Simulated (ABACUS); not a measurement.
Crystal: Sc.

```xyz
2
Lattice="3.3090 0.0000 0.0000 -1.6545 2.8657 0.0000 0.0000 0.0000 5.2733" Properties=species:S:1:pos:R:3 pbc="T T T"
Sc    1.6545    0.9552    3.9550
Sc    0.0000    1.9105    1.3183
```

| Quantity | Value |
| --- | --- |
| Program | ABACUS 3.10.1 |
| Task | relaxation of cell and atoms |
| Functional | RPBE |
| Dispersion | D3(BJ)+ABC |
| Potentials or basis | PseudoDojo NC SR 0.4.1 PBE standard |
| Cutoff | 1075 eV |
| Density cutoff | 4299 eV |
| Basis | plane waves |
| k mesh | 6 × 6 × 4 |
| Occupations | fermi-dirac, width 0.05 eV |
| Spin | no spin polarisation |

At the start: pressure -19.2 GPa; volume 25.00 Å³/atom.

Problem. How do energy, volume and symmetry change on relaxing?

Solution. Over 8 steps the energy falls by 554.7 meV/atom and the volume is 17.73 Å³/atom (-29.1 %); space group P6_3/mmc (No. 194, to 0.05 Å).

The path:
```
step  energy change (eV)  largest force (eV/Å)  pressure (GPa)  volume (Å³)
   1              0.0000                0.0000          -19.17        50.00
   2             -0.8964                0.0000           15.56        30.75
   3             -1.1078                0.0000            0.35        35.31
   4             -1.1078                0.0000            0.35        35.31
   5             -1.1091                0.0000            0.35        35.31
   6             -1.1092                0.0000            0.38        35.32
   7             -1.1093                0.0000           -0.21        35.54
   8             -1.1094                0.0000            0.00        35.46
```

Final structure:
```yaml
crystal:
  lattice:
    - [2.97419, 0.00000, 0.00000]
    - [-1.48709, 2.57572, 0.00000]
    - [0.00000, 0.00000, 4.62890]
  atoms:
    - { symbol: Sc, position: [0.66667, 0.33333, 0.75000] }
    - { symbol: Sc, position: [0.33333, 0.66667, 0.25000] }
```

Caveat: the k mesh is coarse (spacing up to 0.37 Å⁻¹), so the values aren't converged; the volume moved by over 15 %; the potentials were made for another functional, which shifts forces and pressure; the volume moved by -29 % from the deposited cell, more than functionals usually miss; pairwise dispersion overbinds metals, which lowers pressure and volume.

The ABACUS run behind this (2 atoms in its input) needed 76 s on 4 MPI ranks of AMD EPYC (Zen 3). The command was `OMP_NUM_THREADS=1 mpirun -np 4 abacus > log`. The host was shared, so the time is rough.
